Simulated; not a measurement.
# TiSe2: the cell at several levels of theory

Aim: relax TiSe2 (CdI2 type) with PBE-D3(BJ) and r2SCAN+rVV10 and see how far the functionals disagree on the cell.

The runs shown are made with an electronic-structure code. PAW datasets, plane waves, zero pressure. Spin-unpolarised throughout; all numbers are computed.

**1. The structure to begin with**

This is the cell as the run starts from it, not yet at rest; its lengths are not the crystal's.

It is trigonal, P-3m1 (No. 164); a = 4.116 Å, c = 6.315 Å in the conventional setting, 30.89 Å³ an atom. Near Ti stand 6 Se at 2.91 Å; near Se stand 3 Ti at 2.91 Å.

As a file:

```cif
data_structure
_symmetry_space_group_name_H-M 'P-3m1'
_symmetry_Int_Tables_number 164
_cell_length_a 4.1162
_cell_length_b 4.1162
_cell_length_c 6.3151
_cell_angle_alpha 90.000
_cell_angle_beta 90.000
_cell_angle_gamma 120.000
_cell_volume 92.66
loop_
_atom_site_label
_atom_site_type_symbol
_atom_site_symmetry_multiplicity
_atom_site_Wyckoff_symbol
_atom_site_fract_x
_atom_site_fract_y
_atom_site_fract_z
_atom_site_occupancy
Ti1 Ti 1 a 0.00000 0.00000 0.00000 1
Se1 Se 2 d 0.33333 0.66667 0.26485 1
```

**2. Relaxing with PBE-D3(BJ)**

Contents of input.yaml:

```yaml
crystal:
  lattice:
    - [4.11620654, 0.0, 0.0]
    - [-2.05810327, 3.5647394309, 0.0]
    - [0.0, 0.0, 6.315142498]
  atoms:
    - { symbol: Ti, position: [0.0, 0.0, 0.0] }
    - { symbol: Se, position: [0.3333333333, 0.6666666667, 0.2648509118] }
    - { symbol: Se, position: [0.6666666667, 0.3333333333, 0.7351490882] }
kpoints:
  mp_grid: { grid: [6, 6, 4] }
hamiltonian:
  xc: pbe
  dispersion: d3bj
scf:
  occupations: { method: fermi_dirac, width: 0.02 }
relax:
  f_tol: 0.005
  cell: {}
```

Launch:

```console
$ dft run input.yaml --threads 2 --pin off --max-ram 2211MiB --backend cpu --events-out ev --progress --plain --runs-dir out
```

After this run come: Relaxing with r2SCAN+rVV10.

Q: Predict the outcome of this session. Wanted: for each run, a; c; volume; space group; SCF geometries.

**Answer**, as computed:

| level | a (Å) | c (Å) | volume (Å³/atom) | space group | SCF geometries |
| --- | --- | --- | --- | --- | --- |
| PBE-D3(BJ) | 3.477 | 5.896 | 20.578 | P-3m1 | 8 |
| r2SCAN+rVV10 | 3.541 | 6.091 | 22.043 | P-3m1 | 7 |

What this shows: The first relaxation changed the volume by -33.4 % from the start. PBE-D3(BJ) gives the smallest cell and r2SCAN+rVV10 the largest; they differ by 7.1 % in volume, a mean of 2.3 % in length. A measured a is 3.5356 Å (a printed reference work, data compilation); the misses are PBE-D3(BJ) -1.7 %, r2SCAN+rVV10 +0.1 %. 2 values of this kind are on record (3.5356 to 3.5395 Å); this one was drawn at random. A measured c is 6.011 Å (powder; “Drastic suppression of CDW (charge density wave) by Pd addition in TiSe2”, 2022, arxiv:2211.04751); the misses are PBE-D3(BJ) -1.9 %, r2SCAN+rVV10 +1.3 %. 2 values of this kind are on record in papers (6.0082 to 6.011 Å); this one was drawn at random. The calculation is for a static lattice, without the thermal expansion and zero-point motion that a measured cell holds. The meshes differ: PBE-D3(BJ) 6×6×4, r2SCAN+rVV10 12×12×4.

**Sources of the measured values.**

From a printed reference work, data compilation, for a bulk crystal of TiSe2: lattice constant a 3.5356 Å.

“Drastic suppression of CDW (charge density wave) by Pd addition in TiSe2”, 2022, arxiv:2211.04751 reports, for a powder of TiSe2: lattice constant c 6.011 ± 0.004 Å.

Wall time of the runs with 3 atoms in the input: PBE-D3(BJ) relaxation, 12 s; r2SCAN+rVV10 relaxation, 62 s. They ran on 2 threads of Arm Neoverse V1. The times give a sense of scale, and aren't a controlled comparison. The hosts were shared, and the program was a development build.
